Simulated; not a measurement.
The system is ScS.

```xyz
2
Lattice="0.0000 2.5830 2.5830 2.5830 0.0000 2.5830 2.5830 2.5830 0.0000" Properties=species:S:1:pos:R:3 pbc="T T T"
Sc    2.5830    2.5830    2.5830
S     0.0000    0.0000    0.0000
```

Program: an electronic-structure code. Alike in all runs: task band structure; potentials or basis built-in PAW; no spin polarisation; cell as given; k mesh 9 × 9 × 9; smearing fermi-dirac 0.05 eV.

Q: Order these runs on this cell by their pressure, lowest first.
A. level BLYP; cutoff (eV) 420
B. level LDA; cutoff (eV) 420
C. level revPBE; cutoff (eV) 420
D. level PBEsol; cutoff (eV) 420
E. level r2SCAN; cutoff (eV) 500

A: B (-4.3 GPa), D (-1.2 GPa), E (2.8 GPa), C (5.3 GPa), A (8.3 GPa).

Caveats: the PAW data sets come from PBE, with cores solved anew for the run's functional, which leaves a small shift of forces and pressure.

Runs at the PBE level aren't shown here.

Timing: 5 timed runs behind this (inputs of 2 atoms) needed 1.1 to 3.6 s of wall time each (median 1.2 s), on 2 threads of Arm Neoverse V2. The hosts were shared, and the program was a development build.
